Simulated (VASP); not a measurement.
A run of VASP 6.6.1:

File INCAR:

```
SYSTEM = SiO2
  PREC = Accurate
  ENCUT = 600
  EDIFF = 1E-8
  ISMEAR = 0
  SIGMA = 0.02
  LREAL = .False.
  LASPH = .True.
  NELM = 100
  ALGO = Normal
  ISIF = 2
  LWAVE = .False.
  LCHARG = .False.
  LEPSILON = .True.
  IBRION = 8
  NSW = 1
```

KPOINTS

```
regular mesh
0
Gamma
  6 6 4
  0 0 0
```

The input POSCAR:

```
SiO2
1.0
    4.8609400000      0.0000000000      0.0000000000
   -2.4304700000      4.2097000000      0.0000000000
    0.0000000000      0.0000000000      5.3631000000
Si O
3 6
Direct
    0.5363600000      0.0000000000      0.3333300000
    1.0000000000      0.5363600000      0.6666700000
    0.4636400000      0.4636400000      0.0000000000
    0.4110000000      0.1332600000      0.1111200000
    0.8667400000      0.2777400000      0.4444500000
    0.7222600000      0.5890000000      0.7777900000
    0.1332600000      0.4110000000      0.8888800000
    0.2777400000      0.8667400000      0.5555500000
    0.5890000000      0.7222600000      0.2222100000
```

Potentials or basis: VASP PAW LDA potentials, release 64 (Si, O).

The run is started by

```bash
$ cat potpaw_LDA.64/Si/POTCAR potpaw_LDA.64/O/POTCAR > POTCAR
$ mpirun -np 1 vasp_std > vasp.out
```

Hardware: 1 thread of Intel(R) Xeon(R) Platinum 8488C (Sapphire Rapids), with other jobs on the host.

Q: Estimate the wall time of this run.

A: It took 2.6 h on 1 thread of Intel(R) Xeon(R) Platinum 8488C (Sapphire Rapids), with other jobs on the host, peak memory 0.82 GiB. Counts: scf iterations 356, k points 47.
